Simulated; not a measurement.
What does this script print? It uses the DFT code, driven from Python.

Script `cleave_tlse.py`:
```python
# -*- coding: utf-8 -*-
import dft as az
import numpy as np

vectors0 = np.array([
    [3.75265, 0.0, 0.0],
    [0.0, 3.75265, 0.0],
    [0.0, 0.0, 3.75265],
])
sites = [
    ('Tl', (0.5, 0.5, 0.5)),
    ('Se', (0.0, 0.0, 0.0)),
]


def build(cell):
    crystal = az.Crystal(lattice=az.Lattice.of(cell))
    for symbol, position in sites:
        crystal = crystal.atom(symbol, position)
    return crystal

block = build(vectors0).supercell(1, 1, 2).resolved()
cell0 = np.array(block.lattice.vectors)
xyz = np.array([site.position for site in block.sites]) @ cell0
normal = np.cross(cell0[0], cell0[1])
area = np.linalg.norm(normal)
normal *= np.sign(normal @ cell0[2]) / area
energies = []
for amount in [0, 0.25, 0.5, 1.0, 2.0, 3.0]:
    cell = cell0.copy()
    cell[2] += amount * normal
    moved = az.Crystal(lattice=az.Lattice.of(cell))
    for site, fraction in zip(block.sites, xyz @ np.linalg.inv(cell)):
        moved = moved.atom(site.symbol, fraction)
    base = (
        moved.calculation()
        .functional(az.Functional.PBESOL)
        .occupations('methfessel_paxton', width=0.15)
        .kpoints(5, 5, 3)
    )
    energies.append(base.run(threads=1).report['free_energy_ev'])
    print(f'gap {amount:4.2f} A: {(energies[-1] - energies[0]) / area * 16.02177:8.4f} J/m^2')
```

```console
$ python cleave_tlse.py
DeckWarning: basis.ecutwfc = 420 eV, auto-derived from the records' recommended cutoffs: set by Tl (normal level)
gap 0.00 A:   0.0000 J/m^2
gap 0.25 A:   0.0968 J/m^2
gap 0.50 A:   0.2270 J/m^2
gap 1.00 A:   0.4649 J/m^2
gap 2.00 A:   0.7478 J/m^2
gap 3.00 A:   0.8713 J/m^2
```
(Warnings from the package without file and line.)

This cell is a computed structure, which may not be the phase found in nature. Levels are Kohn-Sham eigenvalues on this mesh, without spin-orbit coupling. The atoms are held rigidly, so these energies lie above those of relaxed faces or faults. Run time: 24 s on 1 thread of Arm Neoverse V1, with other jobs on the host, peak memory 0.41 GiB.

(A comment or docstring line of the script was reworded after the run, the code is as it ran; lines on the test bed's own set-up are left out of the output.)
